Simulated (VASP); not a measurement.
Set up this calculation in VASP 6.6.1, as the native input.

```yaml
Task: single point
Functional: optB88-vdW
Potentials_or_basis: VASP PAW PBE potentials, release 64 (Ni, H)
Cutoff: 520 eV
k_mesh: 9 × 9 × 5
Occupations: gaussian, width 0.05 eV
Spin: non-collinear spin, antiferromagnetic start
Starting_moments: "[[1.0, 0.0, 0.0], [-1.0, -0.0, -0.0], [0.0, 0.0, 0.0]] μB"
Further_INCAR_settings: ALGO = Normal; EDIFF = 1e-06; NBANDS = 34
```

The structure of Ni2H lies in POSCAR:

```
Ni2H
2.5156
    0.999984472730      0.000000000000      0.000000000000
   -0.499992236365      0.866011956790      0.000000000000
    0.000000000000      0.000000000000      1.663105224201
Ni H
2 1
Direct
    0.0000000000      0.0000000000      0.7705680900
    0.6666666667      0.3333333333      0.2886954600
    0.3333333333      0.6666666667      0.0247354500
```

The cell comes from a database or a generator and needn't be the stable form of this composition.

One way to write it, as run:

INCAR

```
PREC     = Accurate       # precision mode
ENCUT    = 520            # plane-wave cutoff, eV
EDIFF    = 1E-6           # SCF threshold, eV
ISMEAR   = 0              # smearing method
SIGMA    = 0.05           # smearing width, eV
LREAL    = F              # projectors in reciprocal space
LASPH    = T              # aspherical terms in the spheres
NELM     = 120            # most SCF steps
ALGO     = Normal         # electronic algorithm
ISIF     = 2              # what is computed and relaxed
LWAVE    = F              # write WAVECAR
LCHARG   = F              # write CHGCAR
LNONCOLLINEAR= T              # non-collinear magnetism
MAGMOM   = 1 0 0 -1 0 0 0 0 0 # initial moments
LORBIT   = 11             # projections on sites
LMAXMIX  = 4              # l up to which the mixer works
GGA      = BO             # functional
LUSE_VDW = T            
AGGAC    = 0.0          
PARAM1   = 0.1833333333 
PARAM2   = 0.22         
NBANDS   = 34             # bands
```

KPOINTS

```
regular mesh
0
Gamma
  9 9 5
```

Potentials or basis: VASP PAW PBE potentials, release 64 (Ni, H).

The run is started by

```sh
$ cat potpaw_PBE.64/Ni/POTCAR potpaw_PBE.64/H/POTCAR > POTCAR
$ mpirun -np 1 vasp_ncl > vasp.out
```

Results of the run:

- Pressure: 7.0 GPa
- Largest force: 0.113 eV/Å
- Band gap on the k mesh: none (metal or under the smearing width)
- Net moment: 0.02 μB per cell
- Valence electrons inside the program's atomic spheres: Ni 9.45, 9.43; H 0.56

Caveat: the PAW data sets were made with another functional, which shifts forces and pressure a little.

It took 8.1 min on 1 thread of Intel(R) Xeon(R) Platinum 8488C (Sapphire Rapids), on a shared host, peak memory 0.52 GiB.
